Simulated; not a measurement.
A crystal relaxed with r2SCAN in a PAW code has space group P3_221 (No. 154) and a = 4.920 Å, c = 5.415 Å.

```tsv
atom	site	x	y	z
Si	3a	0.4689	0.0000	0.6667
Xx	6c	0.4131	0.2692	0.7845
```

With r2SCAN the valence top lies at K and the conduction bottom at Γ, 6.60 eV higher; the smallest vertical gap, at Γ–A (0.10 of the way from Γ), is 6.89 eV. With HSE06 the valence top lies at K and the conduction bottom at Γ, 7.78 eV higher; the smallest vertical gap, at Γ–A (0.10 of the way from Γ), is 8.08 eV. Meshes: r2SCAN 6×6×6, HSE06 6×6×4. r2SCAN's ε∞ is 2.4 along all three axes, to this precision.

Q: Which element is Xx?
A. Se
B. S
C. O
D. Te

A: C. Xx is O: SiO2 (from a published structure). Si has 4 O at 1.61–1.62 Å; O has 2 Si at 1.61–1.62 Å.

Spin-unpolarised calculation; the starting structure is a published one, and the numbers are computed.

The meshes of the hybrids are coarse, so their gaps aren't converged to the digits shown.

Run times: 8 timed runs behind this (inputs of 9 atoms) took 2.7 s to 2.1 min of wall time each (median 16 s), on 4 threads of Intel Xeon Platinum 8488C (Sapphire Rapids). The hosts were shared, so the times are rough. The program was a development build.
